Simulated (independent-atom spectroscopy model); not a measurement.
**Ion backscattering of Yb₃In₃Ge₂Au**

Material: Yb₃In₃Ge₂Au, density 9.774 g/cm³ (from a cell in the Crystallography Open Database). Simulated ion backscattering from a thin film (Rutherford cross sections with L'Ecuyer screening, mean atomic weights, no energy loss or resonances); ideal resolution, and atoms about as light as the ion give no peak.

Conditions: 2 MeV ⁴He ions, scattering angle 170°.

| energy (keV) | assignment | relative intensity | kinematic factor | cross section (b/sr) |
| --- | --- | --- | --- | --- |
| 1607 | Ge | 14.0 | 0.8033 | 1.33 |
| 1741 | In | 49.2 | 0.8707 | 3.12 |
| 1825 | Yb | 100.0 | 0.9123 | 6.35 |
| 1845 | Au | 42.4 | 0.9225 | 8.07 |

Question: How do the shares of the listed intensity compare with the atomic fractions?

Answer: Yb: 48.6 % of the intensity, 33.3 % of the atoms; In: 23.9 % of the intensity, 33.3 % of the atoms; Au: 20.6 % of the intensity, 11.1 % of the atoms; Ge: 6.8 % of the intensity, 22.2 % of the atoms. The Rutherford cross section grows roughly as Z².
